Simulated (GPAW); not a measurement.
# MgBr2 (P-3m1) in GPAW: convergence with bands over the usual count

Aim: find how far bands over the usual count must go before the results for MgBr2 settle, at PBEsol. This setting moves, with any that are tied to it; all else stays.

All numbers are computed with GPAW 26.7.0; they aren't measurements. Logs are shortened: lines on timing, memory, paths and dates and some standing lists are left out, and cuts for length are marked. The log counts tension as positive stress, the text compression.

### Step 1. Starting point

Symmetry: P-3m1, No. 164, trigonal system. Conventional cell: a = 3.810 Å, b = 3.810 Å, c = 6.260 Å, α = 90.00°, β = 90.00°, γ = 120.00°. Br (site symmetry 3m) is surrounded by 3 Mg at 2.70 Å. Mg (site symmetry -3m) is surrounded by 6 Br at 2.70 Å.

### Step 2. With bands over the usual count 0.72

The input, run.py:

```python
from ase.dft.bandgap import bandgap
from ase.io import read, write
from ase.units import GPa
from gpaw import GPAW, PW, setup_paths

setup_paths.insert(0, '.')

atoms = read('MgBr2.xyz')

calc = GPAW(mode=PW(800),
            xc='PBEsol',
            kpts={'size': (5, 5, 3), 'gamma': True},
            occupations={'name': 'fermi-dirac', 'width': 0.05},
            nbands=16,
            convergence={'density': 1e-05, 'energy': 1e-05},
            maxiter=100,
            txt='gpaw.txt')
atoms.calc = calc
energy = atoms.get_potential_energy()
forces = atoms.get_forces()
stress = atoms.get_stress()
calc.write('gs.gpw')
write('result.traj', atoms)
print(f'Energy: {energy:.6f} eV')
print('Forces (eV/A):')
print(forces.round(4))
print('Stress (GPa):', (stress / GPa).round(3))
print('Fermi level:', round(calc.get_fermi_level(), 4), 'eV')
print(f'Gap: {bandgap(calc)[0]:.4f} eV, direct: {bandgap(calc, direct=True)[0]:.4f} eV')
```

The input, MgBr2.xyz:

```xyz
3
Lattice="3.8100000000 0.0000000000 0.0000000000 -1.9050000000 3.2995567884 0.0000000000 0.0000000000 0.0000000000 6.2600000000" Properties=species:S:1:pos:R:3 pbc="T T T"
Br     1.9050000002      1.0998522627      4.6950000000
Br    -0.0000000002      2.1997045257      1.5650000000
Mg     0.0000000000      0.0000000000      0.0000000000
```

Potentials or basis: PAW data sets generated in the run's folder for this functional, pw.

Launch:

```bash
> gpaw-setup -f PBEsol Br Mg
> OMP_NUM_THREADS=1 python run.py
```

gpaw.txt:

```text
__  _  _
 | _ |_)|_||  |
 |__||  | ||/\| - 26.7.0

Input parameters:
  mode=PW(ecut=800.0),
  convergence={'density': 1e-05, 'energy': 1e-05},
  kpts=MonkhorstPack(size=(5, 5, 3), gamma=True),
  maxiter=100,
  nbands=16,
  occupations=Occupations(name='fermi-dirac', width=0.05),
  xc=XC(name='PBEsol')

Diagonalizing LCAO Hamiltonian
Converting LCAO to pw mode

             Br

         Br

       Mg

Atoms  # Å, Bohr magnetons
|   | symbol |         x |        y |        z |    initial magnetic moments |
|---|--------|-----------|----------|----------|-----------------------------|
| 0 |     Br |  1.905000 | 1.099852 | 4.695000 | ( 0.0000,  0.0000,  0.0000) |
| 1 |     Br | -0.000000 | 2.199705 | 1.565000 | ( 0.0000,  0.0000,  0.0000) |
| 2 |     Mg |  0.000000 | 0.000000 | 0.000000 | ( 0.0000,  0.0000,  0.0000) |

Unit cell  # Å
| periodic |         x |        y |        z |  lengths |     angles |
|----------|-----------|----------|----------|----------|------------|
|      yes |  3.810000 | 0.000000 | 0.000000 | 3.810000 |  90.000000 |
|      yes | -1.905000 | 3.299557 | 0.000000 | 3.810000 |  90.000000 |
|      yes |  0.000000 | 0.000000 | 6.260000 | 6.260000 | 120.000000 |

Number of symmetries: 12
Symmetry operations  # r_c * U_cc + t_c -> r_c
|    | kind |            matrix            |
|----|------|------------------------------|
|  0 |  σ   |  1, 1, 0,  0,-1, 0,  0, 0, 1 |
|  1 |  S6  |  1, 1, 0, -1, 0, 0,  0, 0,-1 |
|  2 |  E   |  1, 0, 0,  0, 1, 0,  0, 0, 1 |
|  3 |  C2  |  1, 0, 0, -1,-1, 0,  0, 0,-1 |
|  4 |  C2  |  0, 1, 0,  1, 0, 0,  0, 0,-1 |
|  5 |  C3  |  0, 1, 0, -1,-1, 0,  0, 0, 1 |
|  6 |  S6  |  0,-1, 0,  1, 1, 0,  0, 0,-1 |
|  7 |  σ   |  0,-1, 0, -1, 0, 0,  0, 0, 1 |
|  8 |  σ   | -1, 0, 0,  1, 1, 0,  0, 0, 1 |
|  9 |  i   | -1, 0, 0,  0,-1, 0,  0, 0,-1 |
| 10 |  C3  | -1,-1, 0,  1, 0, 0,  0, 0, 1 |
| 11 |  C2  | -1,-1, 0,  0, 1, 0,  0, 0,-1 |

BZ-sampling:
  Number of BZ points: 75
  Number of IBZ points: 12

  Monkhorst-Pack size: [5, 5, 3]
[... 106 lines left out ...]
  History deletion threshold: 6.0
  Fourier metric: weight=20.0, sigma=0.015

occupation numbers:
  Fermi-Dirac:
    width: 0.0500  # eV

poisson solver:
  ecut: 6400.0  # eV

xc functional:
  name: PBEsol with 2 nearest neighbor stencil

convergence criteria:
- Maximum integral of absolute [dens]ity change: 1e-05 electrons / valence electron
- Maximum [total energy] change in last 3 cyles: 1e-05 eV / valence electron
- Maximum integral of absolute [eigenst]ate change: 4e-08 eV^2 / valence electron
maximum number of iterations: 100

SCF iterations
|iter     | |      energy | eigst |  dens |
|---------|-|-------------|-------|-------|
|iter:   1| |  -10.144720 | -0.01 |       |
|iter:   2| |  -10.114565 | -2.20 | -1.34 |
|iter:   3| |   -9.990481 | -1.74 | -1.38 |
|iter:   4| |   -9.986465 | -2.24 | -1.92 |
|iter:   5| |   -9.984572 | -3.22 | -2.27 |
|iter:   6| |   -9.984783 | -4.22 | -2.62 |
|iter:   7| |   -9.984787c| -5.72 | -3.51 |
|iter:   8| |   -9.984788c| -6.81 | -4.07 |
|iter:   9| |   -9.984788c| -7.58c| -4.66 |
|iter:  10| |   -9.984788c| -8.08c| -5.74c|

Converged in 10 steps
Energy contributions relative to reference atoms: (reference = -147148.398459)

Energy contributions:
  Kinetic:           9.848484
  Coulomb:          -9.289954
  Zero:             -0.048279
  External:          0.000000
  Xc:              -10.495039
  Entropy:           0.000000
  Spinorbit:         0.000000
  ----------------------------
  Free energy:      -9.984788
  Extrapolated:     -9.984788

dipole moment: (-2.734347, -4.736028, -8.985308)  # |e|*Ang

Fermi level: 3.284
Eigenvalues  # (at kpt = [0.000, 0.000, 0.000])
| band index |      eig [eV] | occ [0-2] |
|------------|---------------|-----------|
|          0 |       -72.915 |     2.000 |
|        ... |               |           |
|          4 |       -12.570 |     2.000 |
|          5 |       -11.923 |     2.000 |
|          6 |        -2.295 |     2.000 |
|          7 |         0.819 |     2.000 |
|          8 |         0.819 |     2.000 |
|          9 |         1.210 |     2.000 |
|         10 |         1.210 |     2.000 |
|         11 |         1.262 |     2.000 |
|         12 |         5.391 |     0.000 |
|         13 |         7.132 |     0.000 |
|         14 |        10.222 |     0.000 |
|         15 |        10.222 |     0.000 |

Gap: 4.129 eV
Transition (v -> c):
  (s=0, k=0, n=11, [0.00, 0.00, 0.00]) -> (s=0, k=0, n=12, [0.00, 0.00, 0.00])
No difference between direct/indirect transitions

Forces  # eV/Ang
|        x |       y |        z |
|----------|---------|----------|
|  0.00000 | 0.00000 |  0.39941 |  # Br   0
| -0.00000 | 0.00000 | -0.39941 |  # Br   1
| -0.00000 | 0.00000 |  0.00000 |  # Mg   2

Stress tensor  # eV/Ang^3
|        x |        y |        z |
|----------|----------|----------|
| 0.003493 | 0.000000 | 0.000000 |
| 0.000000 | 0.003493 | 0.000000 |
| 0.000000 | 0.000000 | 0.009462 |

# Writing to gs.gpw (mode='')
```

It took 14 s on 1 thread of Arm Neoverse V2, shared host; peak memory 0.18 GiB.

Results:

```yaml
Free_energy: -9.9848 eV
Pressure: -0.9 GPa
Largest_force: 0.399 eV/Å
Band_gap_on_the_k_mesh: 4.13 eV, direct
```

### Step 3. With bands over the usual count 0.8

Changes to run.py since step 2:

```diff
@@ -13,3 +13,3 @@
             occupations={'name': 'fermi-dirac', 'width': 0.05},
-            nbands=16,
+            nbands=18,
             convergence={'density': 1e-05, 'energy': 1e-05},
```

MgBr2.xyz is that of step 2.

Potentials or basis: PAW data sets generated in the run's folder for this functional, pw.

Launch:

```bash
> gpaw-setup -f PBEsol Br Mg
> OMP_NUM_THREADS=1 python run.py
```

Run time: 15 s. Hardware: 1 thread of Arm Neoverse V2, shared host; peak memory 0.18 GiB.

Results (log left out):

```
Free energy            : -9.9848 eV
Pressure               : -0.9 GPa
Largest force          : 0.399 eV/Å
Band gap on the k mesh : 4.13 eV, direct
```

### Step 4. With bands over the usual count 0.9

Changes to run.py since step 3:

```diff
@@ -13,3 +13,3 @@
             occupations={'name': 'fermi-dirac', 'width': 0.05},
-            nbands=18,
+            nbands=20,
             convergence={'density': 1e-05, 'energy': 1e-05},
```

MgBr2.xyz is that of step 3.

Launch:

```bash
> gpaw-setup -f PBEsol Br Mg
> OMP_NUM_THREADS=1 python run.py
```

Run time: 16 s. Hardware: 1 thread of Arm Neoverse V2, shared host; peak memory 0.18 GiB.

The run converged. Its results:

| Quantity | Value |
| --- | --- |
| Free energy | -9.9848 eV |
| Pressure | -0.9 GPa |
| Largest force | 0.399 eV/Å |
| Band gap on the k mesh | 4.13 eV, direct |

### Step 5. With bands over the usual count 1

Changes to run.py since step 4:

```diff
@@ -13,3 +13,3 @@
             occupations={'name': 'fermi-dirac', 'width': 0.05},
-            nbands=20,
+            nbands=22,
             convergence={'density': 1e-05, 'energy': 1e-05},
```

MgBr2.xyz is that of step 4.

Launch:

```bash
> gpaw-setup -f PBEsol Br Mg
> OMP_NUM_THREADS=1 python run.py
```

It took 17 s on 1 thread of Arm Neoverse V2, shared host; peak memory 0.18 GiB.

The run converged. Its results:

- Free energy: -9.9848 eV
- Pressure: -0.9 GPa
- Largest force: 0.399 eV/Å
- Band gap on the k mesh: 4.13 eV, direct

### Step 6. With bands over the usual count 1.3

Changes to run.py since step 5:

```diff
@@ -13,3 +13,3 @@
             occupations={'name': 'fermi-dirac', 'width': 0.05},
-            nbands=22,
+            nbands=29,
             convergence={'density': 1e-05, 'energy': 1e-05},
```

MgBr2.xyz is that of step 5.

Potentials or basis: PAW data sets generated in the run's folder for this functional, pw.

Launch:

```bash
> gpaw-setup -f PBEsol Br Mg
> OMP_NUM_THREADS=1 python run.py
```

Wall time 22 s (1 thread of Arm Neoverse V2, shared host); peak memory 0.19 GiB.

Results (log left out):

| Property | Result |
| --- | --- |
| Free energy | -9.9848 eV |
| Pressure | -0.9 GPa |
| Largest force | 0.399 eV/Å |
| Band gap on the k mesh | 4.13 eV, direct |

### Step 7. With bands over the usual count 1.7

Changes to run.py since step 6:

```diff
@@ -13,3 +13,3 @@
             occupations={'name': 'fermi-dirac', 'width': 0.05},
-            nbands=29,
+            nbands=38,
             convergence={'density': 1e-05, 'energy': 1e-05},
```

MgBr2.xyz is that of step 6.

Launch:

```bash
> gpaw-setup -f PBEsol Br Mg
> OMP_NUM_THREADS=1 python run.py
```

Run time: 27 s. Hardware: 1 thread of Arm Neoverse V2, shared host; peak memory 0.2 GiB.

The run converged. Its results:

```
Free energy            : -9.9848 eV
Pressure               : -0.9 GPa
Largest force          : 0.399 eV/Å
Band gap on the k mesh : 4.13 eV, direct
```

### Step 8. With bands over the usual count 2.5

Changes to run.py since step 7:

```diff
@@ -13,3 +13,3 @@
             occupations={'name': 'fermi-dirac', 'width': 0.05},
-            nbands=38,
+            nbands=55,
             convergence={'density': 1e-05, 'energy': 1e-05},
```

MgBr2.xyz is that of step 7.

Launch:

```bash
> gpaw-setup -f PBEsol Br Mg
> OMP_NUM_THREADS=1 python run.py
```

It took 39 s on 1 thread of Arm Neoverse V2, shared host; peak memory 0.21 GiB.

Results (log left out):

- Free energy: -9.9848 eV
- Pressure: -0.9 GPa
- Largest force: 0.399 eV/Å
- Band gap on the k mesh: 4.13 eV, direct

### Step 9. The series at a glance

| bands over the usual count | energy less the tightest run, at zero smearing (meV/atom) | SCF cycles | CPU time (s) | peak memory (GiB) |
| --- | --- | --- | --- | --- |
| 0.72 | 0.00 | 10 | 14 | 0.18 |
| 0.8 | 0.00 | 10 | 15 | 0.18 |
| 0.9 | 0.00 | 10 | 16 | 0.18 |
| 1 | 0.00 | 10 | 17 | 0.18 |
| 1.3 | 0.00 | 10 | 22 | 0.19 |
| 1.7 | 0.00 | 10 | 27 | 0.2 |
| 2.5 | 0.00 | 10 | 39 | 0.21 |

Against the tightest run, the energy stays within 1 meV/atom from 0.72 on. The tightest run that finished is the yardstick and may itself not be fully converged.

Caveats: the cell's inner coordinates are idealised or old, which leaves forces on the atoms; this functional lacks dispersion, which binds the layers, so the pressure and a relaxed spacing across them are unreliable.
